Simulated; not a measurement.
Runs of the program on MnPt. It takes space group P4/mmm (No. 123, tetragonal). The conventional cell has a = 2.830 Å, b = 2.830 Å, c = 3.660 Å, α = 90.00°, β = 90.00°, γ = 90.00°. Pt (site symmetry 4/mmm) is surrounded by 8 Mn at 2.71 Å and 4 Pt at 2.83 Å. Mn (site symmetry 4/mmm) is surrounded by 8 Pt at 2.71 Å and 4 Mn at 2.83 Å.

```csv
task,level,spin,U,cell,cutoff (eV),smearing,gap on the mesh (eV),pressure (GPa),moment (μB),relaxed volume (Å³/atom)
relaxation of cell and atoms,revPBE,"collinear, ferromagnetic start",-,relaxed,-,fermi-dirac 0.05 eV,-,0.0,4.46,15.44
density of states,LDA+U,"collinear, random start","Mn d U = 2 eV, Pt d U = 4 eV",as given,266,methfessel-paxton 0.2 eV,none,0.2,4.50,-
relaxation of cell and atoms,PBEsol+D3(BJ),"collinear, ferromagnetic start",-,relaxed,-,fermi-dirac 0.05 eV,-,0.0,4.25,14.01
single point,PBEsol,"collinear, ferromagnetic start",-,as given,266,gaussian 0.05 eV,none,-4.2,4.13,-
relaxation of cell and atoms,revPBE+D3(BJ),"collinear, ferromagnetic start",-,relaxed,-,fermi-dirac 0.05 eV,-,0.0,(a),14.54
relaxation of cell and atoms,BLYP+D4,"collinear, ferromagnetic start",-,relaxed,-,fermi-dirac 0.05 eV,-,0.0,4.39,(b)
relaxation of cell and atoms,BLYP+D3(BJ),"collinear, ferromagnetic start",-,relaxed,-,fermi-dirac 0.05 eV,-,0.0,4.34,14.76
```

Alike in all rows: potentials or basis all-electron LAPW, scalar-relativistic; k mesh 9 × 9 × 7; basis error allowed 0.001 eV/atom.

Question: Fill in the values left out.

Answer: (a) 4.42; (b) 15.06.

Caveats: the magnetic state may not be the lowest (some runs); U is the effective U less J, on atomic orbitals that reach past the spheres (some runs); the U is typed as a test and isn't derived for this compound (some runs); the density of states is complete only up to the lowest level of the last band computed (some runs).

A k mesh can miss the band edges, and the runs leave out spin-orbit coupling on Pt.

A gap of «none» marks a metal or a gap under the smearing width.

Runs at the PBE level aren't shown here.

Timing: 7 timed runs behind this (inputs of 2 atoms) needed 32 s to 4.5 min of wall time each (median 2.3 min), on 2 threads of Arm Neoverse V1. Among them: PBEsol single point, 32 s; revPBE+D3(BJ) cell relaxation, 2.2 min; BLYP+D3(BJ) cell relaxation, 2.3 min; BLYP+D4 cell relaxation, 2.3 min; revPBE cell relaxation, 2.4 min; PBEsol+D3(BJ) cell relaxation, 4.5 min. Launch command: `dft run input.yaml --threads 2 --pin off --max-ram 6144MiB --backend cpu --events-out ev --progress --plain --runs-dir out`. This isn't a like-for-like benchmark. The hosts were shared, and the program was a development build.
